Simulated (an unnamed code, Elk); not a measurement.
Files that Elk wrote for ZnPd, in atomic units. Theory: DFT, PBE, all-electron APW+lo, Dirac cores, scalar-relativistic bands (Elk 11.2.3 with local patches).

```xyz
2
Lattice="2.8991 0.0000 0.0000 0.0000 2.8991 0.0000 0.0000 0.0000 3.3460" Properties=species:S:1:pos:R:3 pbc="T T T"
Zn    1.4496    1.4496    1.6730
Pd    0.0000    0.0000    0.0000
```

The cell is COD entry 1538775, as deposited and not checked against the literature; nothing was relaxed.

Settings: a Γ-centred 11×11×10 k mesh, Fermi–Dirac smearing of 0.0272 eV, R·Kmax = 8 on the mean sphere radius, lmax = 10, no spin polarisation; the unnamed code's LAPW agrees with Elk's plain run of this crystal in finding no gap (where the two part, Elk's levels and gaps are left out).

Spin polarisation is left out, and whether a magnetic state lies lower isn't shown here.

EVALCORE.OUT

```
Species :    1 (Zn), atom :    1
 n =  1, l =  0, k =  1 :   -349.5343325    
 n =  2, l =  0, k =  1 :   -42.11153707    
 n =  2, l =  1, k =  1 :   -37.03185204    
 n =  2, l =  1, k =  2 :   -36.15449508    
 n =  3, l =  0, k =  1 :   -4.304297342    
Species :    2 (Pd), atom :    1
 n =  1, l =  0, k =  1 :   -887.2695856    
 n =  2, l =  0, k =  1 :   -129.2275971    
 n =  2, l =  1, k =  1 :   -119.8393409    
 n =  2, l =  1, k =  2 :   -113.9812527    
 n =  3, l =  0, k =  1 :   -23.02056623    
 n =  3, l =  1, k =  1 :   -19.31586493    
 n =  3, l =  1, k =  2 :   -18.29465536    
 n =  3, l =  2, k =  2 :   -11.73769136    
 n =  3, l =  2, k =  3 :   -11.53404682
```

EFG.OUT

```
(electric field gradient tensor is in Cartesian coordinates)
Species :    1 (Zn), atom :    1
 EFG tensor :
 -0.9418454842E-01  0.1861013196E-16  0.1266098882E-16
  0.1861013196E-16 -0.9418454842E-01  0.3213733291E-16
  0.1266098882E-16  0.3213733291E-16  0.1883690968    
 trace :  -0.3053113318E-15
 eigenvalues :
 -0.9418454842E-01 -0.9418454842E-01  0.1883690968    
Species :    2 (Pd), atom :    1
 EFG tensor :
  0.2019436905      0.7531797564E-16  0.1052170317E-15
  0.7531797564E-16  0.2019436905      0.6170793524E-16
  0.1052170317E-15  0.6170793524E-16 -0.4038873810    
 trace :   0.6494804694E-14
 eigenvalues :
 -0.4038873810      0.2019436905      0.2019436905
```

LINENGY.OUT

```
Species : 1 (Zn), atom : 1
 APW functions :
  l = 0, energy derivative = 0 :   0.1500000000    
  l = 1, energy derivative = 0 :   0.1500000000    
  l = 2, energy derivative = 0 :   0.1500000000    
  l = 3, energy derivative = 0 :   0.1500000000    
  l = 4, energy derivative = 0 :   0.1500000000    
  l = 5, energy derivative = 0 :   0.1500000000    
  l = 6, energy derivative = 0 :   0.1500000000    
  l = 7, energy derivative = 0 :   0.1500000000    
  l = 8, energy derivative = 0 :   0.1500000000    
  l = 9, energy derivative = 0 :   0.1500000000    
  l = 10, energy derivative = 0 :   0.1500000000    
 local-orbital functions :
  l.o. = 1, l = 0, energy derivative = 0 :   0.1500000000    
  l.o. = 1, l = 0, energy derivative = 1 :   0.1500000000    
  l.o. = 2, l = 1, energy derivative = 0 :   0.1500000000    
  l.o. = 2, l = 1, energy derivative = 1 :   0.1500000000    
  l.o. = 3, l = 2, energy derivative = 0 :   0.1500000000    
  l.o. = 3, l = 2, energy derivative = 1 :   0.1500000000    
  l.o. = 4, l = 1, energy derivative = 0 :   0.1500000000    
  l.o. = 4, l = 1, energy derivative = 0 :   -2.619709002    
  l.o. = 5, l = 2, energy derivative = 0 :   0.1500000000    
  l.o. = 5, l = 2, energy derivative = 0 :   0.8312904846E-01
  l.o. = 6, l = 2, energy derivative = 0 :   0.1500000000    
  l.o. = 6, l = 2, energy derivative = 1 :   0.1500000000    
  l.o. = 6, l = 2, energy derivative = 2 :   0.1500000000    
Species : 2 (Pd), atom : 1
 APW functions :
  l = 0, energy derivative = 0 :   0.1500000000    
  l = 1, energy derivative = 0 :   0.1500000000    
  l = 2, energy derivative = 0 :   0.1500000000    
  l = 3, energy derivative = 0 :   0.1500000000    
  l = 4, energy derivative = 0 :   0.1500000000    
  l = 5, energy derivative = 0 :   0.1500000000    
  l = 6, energy derivative = 0 :   0.1500000000    
  l = 7, energy derivative = 0 :   0.1500000000    
  l = 8, energy derivative = 0 :   0.1500000000    
  l = 9, energy derivative = 0 :   0.1500000000    
  l = 10, energy derivative = 0 :   0.1500000000    
 local-orbital functions :
  l.o. = 1, l = 0, energy derivative = 0 :   0.1500000000    
  l.o. = 1, l = 0, energy derivative = 1 :   0.1500000000    
  l.o. = 2, l = 1, energy derivative = 0 :   0.1500000000    
  l.o. = 2, l = 1, energy derivative = 1 :   0.1500000000    
  l.o. = 3, l = 2, energy derivative = 0 :   0.1500000000    
  l.o. = 3, l = 2, energy derivative = 1 :   0.1500000000    
  l.o. = 4, l = 0, energy derivative = 0 :   0.1500000000    
  l.o. = 4, l = 0, energy derivative = 0 :   -2.785376939    
  l.o. = 5, l = 1, energy derivative = 0 :   0.1500000000    
  l.o. = 5, l = 1, energy derivative = 0 :   -1.525453057    
  l.o. = 6, l = 2, energy derivative = 0 :   0.1500000000    
  l.o. = 6, l = 2, energy derivative = 0 :   0.2776920974
```

Problem. Convert the first atom's largest eigenvalue in EFG.OUT to Vzz in SI units.

Solution. Elk prints second derivatives of an electron's potential energy, so Vzz = −(0.1884) × 9.7174×10²¹ V/m² = -1.83×10²¹ V/m².

Problem. The reference level, the Fermi level, lies at 0.32776 Ha. How far below it, in eV, is the 2s level of the first atom?

Solution. 1154.8 eV.

Wall times with 2 atoms in the input: unnamed code, 42 s, on one thread (processor not recorded). The unnamed code was a development build.
